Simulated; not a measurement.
A run on ZrO₂

```yaml
crystal:
  lattice:
    - [5.1505, 0.0, 0.0]
    - [0.0, 5.2116, 0.0]
    - [-0.8528844401, 0.0, 5.2484538125]
  atoms:
    - { symbol: Xx, position: [0.2754, 0.0395, 0.2083] }
    - { symbol: Zr, position: [0.7246, 0.5395, 0.2917] }
    - { symbol: Zr, position: [0.7246, 0.9605, 0.7917] }
    - { symbol: Zr, position: [0.2754, 0.4605, 0.7083] }
    - { symbol: O, position: [0.07, 0.3317, 0.3447] }
    - { symbol: O, position: [0.93, 0.8317, 0.1553] }
    - { symbol: O, position: [0.93, 0.6683, 0.6553] }
    - { symbol: O, position: [0.07, 0.1683, 0.8447] }
    - { symbol: O, position: [0.4496, 0.7569, 0.4792] }
    - { symbol: O, position: [0.5504, 0.2569, 0.0208] }
    - { symbol: O, position: [0.5504, 0.2431, 0.5208] }
    - { symbol: O, position: [0.4496, 0.7431, 0.9792] }
kpoints:
  mp_grid: { grid: [5, 5, 5] }
scf:
  occupations: { method: fermi_dirac, width: 0.02 }
  max_iter: 60
hamiltonian:
  xc: pbe
  pseudopotentials: { kind: paw, frozen_core: stored }
output:
  forces: true
  stress: true
  populations: true
  efg: { quadrupole_moments_barn: { Zr: -0.176, O: -0.02558 } }
```

```sh
dft run input.yaml --threads 1 --pin off --max-ram 3072MiB --backend cpu --events-out ev --progress --plain --runs-dir out
```

Task: Does this calculation finish, and if not, why?

Result: The input was rejected before any iteration. The input holds an unknown element. The program says:

```
Error: YAML parse error: error: line 7 column 17: `Xx` is not an element symbol (H … Og, case-exact)
 --> <input>:7:17
  |
5 |     - [-0.8528844401, 0.0, 5.2484538125]
6 |   atoms:
7 |     - { symbol: Xx, position: [0.2754, 0.0395, 0.2083] }
  |                 ^ `Xx` is not an element symbol (H … Og, case-exact)
8 |     - { symbol: Zr, position: [0.7246, 0.5395, 0.2917] }
9 |     - { symbol: Zr, position: [0.7246, 0.9605, 0.7917] }
  |
```

Against a sound input the change was `crystal.atoms[0].symbol`: Zr → Xx; `scf.max_iter`: not typed → 60.

With the sound settings the run converges and gives V_zz (10²¹ V/m²) Zr 5.23 (η 0.22), O5 1.18 (η 0.48), O9 1.06 (η 0.65); a site carries the number of its first atom in the input. At this cell the principal stresses reach 5 GPa in size with PBE, which can matter for small gradients. Without spin–orbit coupling (the program notes it for Zr) the gradients can shift by some per cent, and by up to a factor of two, as the program warns.
